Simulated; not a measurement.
A trial cell of AlCu₃, before relaxation:

```cif
data_structure
_symmetry_space_group_name_H-M 'P 1'
_symmetry_Int_Tables_number 1
_cell_length_a 4.1310
_cell_length_b 4.1310
_cell_length_c 4.4861
_cell_angle_alpha 90.000
_cell_angle_beta 90.000
_cell_angle_gamma 120.000
_cell_volume 66.30
loop_
_atom_site_label
_atom_site_type_symbol
_atom_site_fract_x
_atom_site_fract_y
_atom_site_fract_z
_atom_site_occupancy
Al1 Al 0.00000 0.00000 0.00000 1
Cu1 Cu 0.52515 0.00000 0.00000 1
Cu2 Cu 0.00000 0.52515 0.00000 1
Cu3 Cu 0.47485 0.47485 0.00000 1
```

Computed with DFT PBE, scalar-relativistic, plane waves, PAW. Cutoff 420 eV, Gaussian smearing, Γ-centred meshes. Cell and atoms relax first on a coarse mesh and then on a finer one. In between, the cell is made exact in the group found at 0.06 Å. In metals the finer mesh still leaves noise of several meV/atom or more. The steps can't lower the symmetry of their start. No spin polarisation.

A guess keeps its type if space group and coordination stay and the shape of the cell changes little (axis ratios within about 15 %, angles within 6°); the volume may change.

Q: Will the relaxed cell still be of the starting type?

A: It doesn't keep its type. The symmetry goes from P-62m (No. 189) to P6/mmm (No. 191). The volume per atom shrinks by 14.3 %, from 16.6 to 14.2 Å³. The shortest distance goes from 1.96 Å (Al–Cu) to 2.51 Å (Al–Cu and Cu–Cu). Counting neighbours within 15 % of an atom's shortest distance, the start has Al 6, Cu 6 and the end Al 8, Cu 8. In detail, at the end Al has 6 Cu at 2.51 Å and 2 Al at 2.59 Å; Cu is surrounded by 6 Cu at 2.51–2.59 Å and 2 Al at 2.51 Å.

Space group P6/mmm (No. 191). a = 5.028 Å, b = 5.028 Å, c = 2.595 Å, α = 90.00°, β = 90.00°, γ = 120.00°
```tsv
atom	site	symmetry	x	y	z
Al	1a	6/mmm	0.0000	0.0000	0.0000
Cu	3f	mmm	0.5000	0.0000	0.0000
```

Formation energies are uncorrected and refer to the elements' standard structures at the same level.

Q: At what energy does it end?

A: +0.20 eV/atom. It can't be a ground state, since the elements alone are lower.

The last run used a 12×12×18 mesh (in the run's order of axes) for its 4-atom cell and Gaussian smearing of 0.10 eV. Symmetry constrained the relaxation, so the result can be a saddle point. Another cell of AlCu3 relaxed alike, in Pmmn (a Materials Project cell), lies 0.39 eV/atom lower, so this cell isn't the stable form at this level.

Wall times, where recorded: PBE single point (4 atoms), 4 s; PBE cell relaxation (4 runs, 4 to 8 atoms), 13 s to 8.5 min each. They ran on one thread of Intel Xeon Platinum 8259CL (Skylake/Cascade Lake). Launch command: `dft run input.yaml --threads 1 --pin off --max-ram 2560MiB --backend cpu --events-out ev --progress --plain --runs-dir out`. This isn't a like-for-like benchmark. The hosts were shared, so the times are rough. The program was a development build.
